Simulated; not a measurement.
The system is HgS.

```xyz
2
Lattice="0.0000 2.9259 2.9259 2.9259 0.0000 2.9259 2.9259 2.9259 0.0000" Properties=species:S:1:pos:R:3 pbc="T T T"
Hg    0.0000    0.0000    0.0000
S     4.3888    4.3888    4.3888
```

Measurements of this composition are mostly on another form, of space group No. 152.

A run of the program on this cell left the log below. Logs are shortened: lines on timing, memory, paths and dates and some standing lists are left out, and cuts for length are marked.

```text
Warning: RAYON_NUM_THREADS=2 ignored (pool sized by the plan → 2); use --threads N
Engine: dft, aarch64-unknown-linux-gnu
Pseudopotentials: kind: paw
Pseudopotential: Hg, paw, valence charge 20, recommended cutoff 420 eV (normal), Hg.paw
Pseudopotential: S, paw, valence charge 6, recommended cutoff 420 eV (normal), S.paw
Functional definition: unnamed
  exchange = rpw86_x
  correlation = pbe_c
Crystal: 2 atoms, lattice volume = 50.094 Å³
Basis set: ecut = 420 eV, 941 PW (Γ), exchange–correlation on 60×60×60 points (8 copies of the dense FFT grid, shifted against one another)
Bands: 17, of which v1, the nominal top of the filled ones, is band 13 counted from 1 (12 counted from 0)
Symmetry: 24 space group operations
Space group: F-43m (ITA 216), of the structure as read, at distance tolerance 3.7e-5 Å
k-points: 29 of 512 (time reversal used)
Non-local potential: Hg, projectors of the file, l = 0: 3, l = 1: 2, l = 2: 2, l = 3: 1
Non-local potential: S, projectors of the file, l = 0: 2, l = 1: 2, l = 2: 2
PAW form: soft (Blöchl's): semilocal exchange-correlation on the pseudo side does not see the compensation charge
PAW frozen core: Hg, regenerated for the run's functional, and the local potential with it (the file was generated under x = pbe(κ = 0.804, μ = 0.2195149727645171), c = pbe(β = 0.06672455060314922))
PAW frozen core: S, regenerated for the run's functional, and the local potential with it (the file was generated under x = pbe(κ = 0.804, μ = 0.2195149727645171), c = pbe(β = 0.06672455060314922))
PAW one-centre angular grid: Hg, 590 points (default); XC on 96 Gauss nodes
PAW one-centre angular grid: S, 110 points (default); XC on 64 Gauss nodes
Initial density: superposition of atomic densities (neutral atoms: chi_scale 0, normalization atom), corrected by the library's trained network
Initial wavefunctions: pseudopotential atomic-orbital guess
Functional: x = rpw86, c = pbe(β = 0.06672455060314922)
SCF iter   1: F=—  HF=-14811.143093 eV  |F-HF|=—  |Δ(HF+E_count)|=         —  Δρ=7.13e-3  dr2=2.63e-2  ethr=1.77e-3  ⟨swp⟩=5.8  Hψ=2495  notcnv=0
preconditioner: auto → none  [insulator: Δε(μ)=0.747 eV  Ē_g=11.356 eV  σ=0.050 eV  W_gap=0.76  n_scr=14 (ndim 8)  ℏωp=22.3 eV  f_vac=0.120  D(μ)=0.06/eV (n_scr^D=0)  ε∞_Penn≈4.8]
SCF iter   2: F=—  HF=-14811.136808 eV  |F-HF|=—  |Δ(HF+E_count)|=   6.28e-3  Δρ=2.32e-3  dr2=4.75e-3  ethr=1.01e-4  ⟨swp⟩=2.3  Hψ=1082  notcnv=0
SCF iter   3: F=—  HF=-14811.135385 eV  |F-HF|=—  |Δ(HF+E_count)|=   1.42e-3  Δρ=8.82e-4  dr2=2.24e-4  ethr=1.83e-5  ⟨swp⟩=2.1  Hψ=715  notcnv=0
SCF iter   4: F=—  HF=-14811.135366 eV  |F-HF|=—  |Δ(HF+E_count)|=   1.89e-5  Δρ=6.87e-5  dr2=1.93e-6  ethr=8.63e-7  ⟨swp⟩=2.9  Hψ=890  notcnv=0
[... 37 lines left out ...]
relax step   4: F+E_penalty+E_count = -14811.27390990 eV  Δ(F+E_penalty+E_count) = -2.455e-3 eV  max|allowed force component| = 2.776e-17 eV/Å  Δτ_max = 0.0000 Å  P = +0.004 GPa  Ω = 56.741 Å³  stress off target by 3.82e-3 GPa  SCF on the basis re-selected at this cell (its energy is not comparable with the rows above)  (6 SCF iters)
basis re-selected at this cell: Δ(F+E_penalty+E_count) = -2.455e-3 eV, ΔP = -0.025 GPa vs the last step (what re-selecting the basis moved, of the pressure what is left beyond the Pulay correction that the steps carried, after the strain that the cell walked since its last selection, with what the two solves' SCF thresholds leave and, on support functions, any second-order correction that the steps lacked; it is no measure of the basis error at this ecutwfc). This SCF's stress stands 3.82e-3 GPa from its target on what of the cell is left free (relax.cell.stress_tol is 5.00e-2 GPa) and its largest allowed force component is 2.78e-17 eV/Å (relax.f_tol is 1.00e-2 eV/Å): within both
SCF converged after 6 iterations
Free energy (F): -14811.273910 eV
Harris-Foulkes:  -14811.273910 eV  (|F-HF|=1.26e-10)
Internal energy: -14811.273194 eV  (E = F + TS)
E sigma→0 (E₀):  -14811.273552 eV
Entropy (-TS):   -0.000716 eV (-0.358 meV/atom)
Fermi energy:    6.522885 eV
--- Per-component energies (eV) ---
  E_band       = -528.296638
  E_kinetic    = 707.050387
  E_local      = -3596.568180  (includes V_loc(G=0)·N_el)
  E_nonlocal   = 92.590190
  E_hartree    = 1527.306692
  E_xc         = -318.798048
  E_vxc        = -347.969639  (∫ρ·V_xc dr)
  E_paw        = -10636.072419  (= ΣΔE_a)
  E_vpaw       = -438.013859  (= ΣTr[D̂ρ^β])
  E_aug_tail   = 0.000945  (compensation charges beyond the density's cutoff)
  E_ewald      = -2586.649077
  E_core_change = -0.133684  (= ΣΔE_core)
  E_smearing   = -0.000716  (= −TS)
  E_closure    = -0.000000  (closes the sum)
  Σ components = -14811.273910   (vs F -14811.273910, Δ=0.00e0)
--- Forces (eV/Å), atoms counted from 1 ---
  atom   1  Hg    -0.00000000    -0.00000000     0.00000000
  atom   2  S      0.00000000    -0.00000000    -0.00000000
  max |Σ_I F_I| component: 7.29e-17 eV/Å
--- Stress (GPa, compression-positive) ---
        0.003819      -0.000000       0.000000
       -0.000000       0.003819      -0.000000
        0.000000       0.000000       0.003819
  P = ⅓ Tr σ = 0.0038 GPa (0.038 kbar)
--- Relaxed structure (3 steps of the walk, 3 accepted, 1 SCFs on fresh bases) ---
  F+E_penalty+E_count = -14811.27390990 eV   max|allowed force component| = 2.776e-17 eV/Å   (the final SCF, on the basis selected at the relaxed cell)
  cell:  # Å, volume = 56.7409 Å³
    - [-2.140056253816148e-33, 3.049922013123398, 3.049922013123398]
    - [3.049922013123398, 2.751500897763619e-33, 3.049922013123398]
    - [3.049922013123398, 3.049922013123398, 7.541150608685473e-33]
  atoms:
    - { symbol: Hg, position: [2.194154341914584e-34, -3.071816078680418e-34, -7.021293894126669e-34] }
    - { symbol: S, position: [0.75, 0.75, 0.75] }
```

What input gives this log?

Relaxation of cell and atoms with rPW86-PBE, no spin polarisation. The files as run (others can give the same):

input.yaml
```yaml
crystal:
  lattice:
    - [0.0, 2.92585, 2.92585]
    - [2.92585, 0.0, 2.92585]
    - [2.92585, 2.92585, 0.0]
  atoms:
    - { symbol: Hg, position: [0.0, 0.0, 0.0] }
    - { symbol: S, position: [0.75, 0.75, 0.75] }
hamiltonian:
  xc: { exchange: rpw86, correlation: pbe }
  pseudopotentials: { kind: paw }
kpoints:
  mp_grid: { grid: [8, 8, 8] }
scf:
  occupations: { method: fermi_dirac, width: 0.05 }
output:
  forces: true
  stress: true
relax:
  f_tol: 0.01
  max_steps: 40
  cell: { stress_tol: 0.05 }
```

Potentials or basis: built-in PAW.
Launch:
```console
$ dft run input.yaml --threads 2 --pin off --max-ram 5120MiB --backend cpu --events-out ev --progress --plain --runs-dir out
```

Caveat: the plane-wave basis is chosen anew once the cell has moved, so the energies of steps on either side of that aren't comparable; the volume moved by +13 % from the deposited cell, more than functionals usually miss; the PAW data sets come from PBE, with cores solved anew for the run's functional, which leaves a small shift of forces and pressure.

Time and hardware: the rPW86-PBE cell relaxation behind this (2 atoms in its input) took 4.5 s of wall time on 2 threads of Arm Neoverse V1, with a peak memory of 0.33 GiB. The host was shared with other jobs. The program was a development build.
